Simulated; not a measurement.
## Structure relaxation of IrCl₃

The calculation used DFT PBE, scalar-relativistic, plane waves, PAW. Cutoff 420 eV, Γ-centred k mesh, Gaussian smearing, no spin polarisation in the final step.

The start is a database structure of IrCl₃, space group C2/m (No. 12).

```xyz
8
Lattice="3.0403 -5.2676 0.0000 3.0403 5.2676 0.0000 -1.9287 0.0000 5.8047" Properties=species:S:1:pos:R:3 pbc="T T T"
Ir    3.0403    3.5121    0.0000
Ir    3.0403   -3.5121    0.0000
Cl    4.1092   -1.8535    1.2961
Cl    0.0427   -1.8535    4.5086
Cl    3.2525    0.0000    4.5052
Cl    0.8995    0.0000    1.2995
Cl    4.1092    1.8535    1.2961
Cl    0.0427    1.8535    4.5086
```

Steps on the 6×6×6 mesh (8 atoms). 7 of 11 steps are shown, and the free energy counts from the last. Trial steps that were taken back and renewals of the plane-wave basis can be among the rows.

| step | ΔF (meV/atom) | V (Å³/atom) | P (GPa) | largest force component (eV/Å) |
| --- | --- | --- | --- | --- |
| 1 | 9.3 | 23.24 | 1.22 | 0.031 |
| 2 | 6.2 | 25.29 | 0.28 | 0.184 |
| 3 | 2.2 | 25.04 | 0.00 | 0.013 |
| 4 | 1.3 | 25.50 | 0.15 | 0.058 |
| 5 | 0.9 | 25.91 | -0.01 | 0.003 |
| 7 | 0.3 | 26.00 | 0.05 | 0.001 |
| 11 | 0.0 | 27.00 | -0.01 | 0.001 |

A final relaxation ran on a 6×6×4 mesh. The relaxed crystal, C2/m (No. 12):

```
Ir Cl
1.0
     3.06954   -5.31704    0.00000
     3.06954    5.31704    0.00000
    -1.88333    0.00000    6.61629
Ir Cl
2 6
Direct
  0.16667 0.83333 0.00000
  0.83333 0.16667 0.00000
  0.91411 0.55989 0.19526
  0.44011 0.08589 0.80474
  0.79435 0.79435 0.80471
  0.20565 0.20565 0.19529
  0.55989 0.91411 0.19526
  0.08589 0.44011 0.80474
```

For IrCl₃, the volume per atom is 27.0 Å³. The density is 4.6 g/cm³. The energy over the elements is -0.542 eV/atom and the gap on the 6×6×4 mesh is 1.84 eV.

The zero of energy is the elements' standard structures at the same level (Cl₂ as a molecule); no fitted shifts are applied.

The final run used a 6×6×4 mesh on its 8-atom cell and 0.02 eV smearing. No dispersion correction is applied, so the spacing between layers, chains or molecules is poorly fixed, and with it the volume and density. Spin–orbit coupling is left out.

Symmetry constrained the relaxation, so the result can be a saddle point.

Cost: 3 runs of about 13 core-minutes in all, on Intel Xeon Platinum 8259CL (Skylake/Cascade Lake) (shared hosts).